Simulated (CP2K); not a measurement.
The system is TaRu.

```
CELL_PARAMETERS angstrom
2.86693 0.00000 0.00000
-0.95818 2.70207 0.00000
0.00000 0.00000 4.16242
ATOMIC_POSITIONS crystal
Ta 0.50000 0.50000 0.50000
Ru 0.00000 0.00000 0.00000
```

The cell comes from a database or a generator and needn't be the stable form of this composition.

| Item | Value |
| --- | --- |
| Program | CP2K 2026.2 |
| Task | relaxation of cell and atoms |
| Functional | PBEsol |
| Potentials or basis | POTENTIAL_UZH Ta GTH-PBE-q13, Ru GTH-PBE-q16; TZVP-MOLOPT-PBE-GTH basis |
| Density cutoff | 6123 eV |
| k mesh | 8 × 8 × 5 |
| Occupations | fermi-dirac, width 0.0259 eV |
| Spin | no spin polarisation |

At the start: pressure -8.0 GPa; volume 16.12 Å³/atom.

Problem. Where does the relaxation end?

Solution. Over 26 steps the energy falls by 201.3 meV/atom and the volume is 15.52 Å³/atom (-3.8 %); space group P4/mmm (No. 123, to 0.05 Å).

The path:
```csv
step,energy change (eV),largest force (eV/Å),volume (Å³)
1,0.0000,0.0000,32.24
2,-0.0071,0.0000,32.08
3,-0.0253,0.0000,31.17
4,-0.0255,0.0000,31.22
5,-0.0257,0.0000,31.25
6,-0.0264,0.0000,31.32
7,-0.0275,0.0000,31.36
8,-0.0325,0.0000,31.39
9,-0.0350,0.0000,31.51
10,-0.0921,0.0000,31.56
11,-0.1718,0.0000,31.53
12,-0.2031,0.0000,31.43
13,-0.1283,0.0000,31.32
14,-0.1838,0.0000,31.42
15,-0.1817,0.0000,31.44
16,-0.1719,0.0000,31.66
17,-0.1958,0.0000,31.78
18,-0.3547,0.0000,31.67
19,-0.2906,0.0000,31.13
20,-0.3937,0.0000,31.57
21,-0.3999,0.0000,31.30
22,-0.4026,0.0000,31.03
23,-0.4027,0.0000,31.03
24,-0.4027,0.0000,31.03
25,-0.4027,0.0000,31.03
26,-0.4027,0.0000,31.03
```

Final structure:
```xyz
2
Lattice="3.0405 0.0000 0.0000 0.0000 3.3496 0.0000 0.0000 0.0000 3.0468" Properties=species:S:1:pos:R:3 pbc="T T T"
Ta    1.5203    1.6748    1.5234
Ru    0.0000    0.0000    0.0000
```

Caveat: the potentials were made for another functional, which shifts forces and pressure; the basis of atomic orbitals isn't converged, which shifts pressures, moduli and gaps.

Timing: the PBEsol cell relaxation behind this (2 atoms in its input) needed 27 min of wall time on one thread of Intel Xeon 6975P-C (Granite Rapids). The command was `OMP_NUM_THREADS=1 cp2k.psmp -i taru_vcrelax.inp -o taru_vcrelax.out`. The host was shared with other jobs, which can slow a run.
